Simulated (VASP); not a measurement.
# CaF₂, self-consistent run: which settings are enough?

CaF₂, Fm-3m (no. 225), 3 atoms in the cell. LDA; PAW potentials Ca_sv, F (LDA set). VASP 6.6.1.

Wanted: energy within 0.2 meV/atom; levels at the zone centre within 0.003 eV.

What the run is for: comparing ways to start.

Levels at the zone centre: counted from the valence top at that point.

POSCAR:
```
CaF2
1.0
    0.0000000000      2.7310000000      2.7310000000
    2.7310000000      0.0000000000      2.7310000000
    2.7310000000      2.7310000000      0.0000000000
Ca F
1 2
Direct
    0.0000000000      0.0000000000      0.0000000000
    0.7500000000      0.7500000000      0.7500000000
    0.2500000000      0.2500000000      0.2500000000
```

## How the run starts

| How the run starts | Energy less reference (meV/atom) | Levels at the zone centre, largest deviation (eV) | Time (s) |
|---|---|---|---|
| from scratch: 12 SCF iterations | 0.00 | 0.0000 | 20 |
| density of a coarse mesh (ICHARG 1): 12 + 7 SCF iterations (time of both runs) | 0.00 | 0.0001 | 20 |
| orbitals of a lower cutoff (ISTART 1): 12 + 6 SCF iterations (time of both runs) | 0.00 | 0.0004 | 29 |
| orbitals of a loose run: 9 + 4 SCF iterations (time of both runs) | 0.00 | 0.0005 | 18 |

Chosen: from scratch: 12 SCF iterations; no other choice that stays within half of the tolerance saves 30 % of the time.

The chosen settings are those of the reference run.

Values of the reference run: Levels at the zone centre: 0, 0, 7.164 eV from the valence top at Gamma.

## The input

INCAR:
```
GGA = CA
ISMEAR = 0
SIGMA = 0.03
LWAVE = False
LCHARG = False
ISIF = 2
PREC = Accurate
LASPH = True
LREAL = False
ALGO = Normal
EDIFF = 1E-6
NELM = 120
GGA_COMPAT = False
ENCUT = 520
EFERMI = MIDGAP
```

KPOINTS:
```
k-points
0
Gamma
  8 8 8
```

Commands:
```
cat potpaw_LDA.64/Ca_sv/POTCAR potpaw_LDA.64/F/POTCAR > POTCAR
mpirun -np 1 vasp_std > vasp.out
```

The chosen input took VASP 6.6.1 20 s on 1 core (AMD EPYC 7R43 (Zen 3)), a shared host.

## An input that fails: restart asked without its files

VASP's message: ERROR: charge density could not be read from file CHGCAR for ICHARG>10.

Changes against the starting input:
```
- NELM = 120
+ NELM = 60
+ ICHARG = 11
```
